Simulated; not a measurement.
Density of states of BaZnO2 (P3_121, a = 5.935 Å, b = 5.935 Å, c = 6.790 Å, α = 90.00°, β = 90.00°, γ = 120.00°), in states per eV and primitive cell, averaged over bins of 0.5 eV. All numbers below come from DFT PBE, scalar-relativistic, plane waves, PAW.

Cutoff 420 eV; k points 6×6×4 on the computed 12-atom cell (Γ-centred); Gaussian smearing, width 0.02 eV; no spin polarisation.

The cell is relaxed at this level. The states (both spins) are summed by tetrahedra on a 9×9×6 mesh at the self-consistent density. Energies are bin centres; the table starts no lower than −8 eV and ends at 6 eV, or lower where the solved bands end.

The gap is 2.37 eV at this level, with the zero inside it.

```
E − E_F (eV) total O 2p Zn 3d Zn 4s Ba 6s
       -6.30  24.00   5.90  16.92   0.89   0.04
       -5.80  27.95   1.71  25.75   0.08   0.09
       -5.30  10.73   0.96   9.09   0.32   0.04
       -4.80   1.81   0.65   0.82   0.25   0.01
       -4.30   3.46   1.76   0.94   0.49   0.03
       -3.80   3.61   2.41   0.55   0.32   0.05
       -3.30   9.89   7.80   0.91   0.10   0.29
       -2.80   7.69   6.18   0.61   0.07   0.25
       -2.30  15.94  13.43   1.08   0.11   0.21
       -1.80  15.85  13.53   1.25   0.04   0.15
       -1.30  11.06   9.23   1.32   0.02   0.04
       -0.80   0.00   0.00   0.00   0.00   0.00
       -0.30   0.00   0.00   0.00   0.00   0.00
        0.20   0.00   0.00   0.00   0.00   0.00
        0.70   0.00   0.00   0.00   0.00   0.00
        1.20   0.03   0.00   0.00   0.01   0.01
        1.70   0.31   0.04   0.00   0.05   0.12
        2.20   0.66   0.11   0.01   0.12   0.25
        2.70   1.35   0.22   0.01   0.24   0.45
        3.20   5.61   0.58   0.02   0.79   0.95
        3.70   6.37   0.68   0.02   1.42   0.48
        4.20   7.17   0.54   0.02   0.90   0.43
        4.70   8.10   0.51   0.01   0.53   0.84
```

The columns after the total are the main Löwdin projections on the occupied valence shells of the potentials; 3 others are left out. The rest of the total lies in those, in shells that are empty in the free atom, which aren't projected, and between the atoms.

Spin-orbit coupling is left out, which matters for the bands of heavy elements.

Cost: 4 timed runs behind this took 3.5 to 62 s of wall time each, on 1 to 2 threads (processor not recorded). Of these: PBE single point, 62 s on 2 threads. The program was a development build.
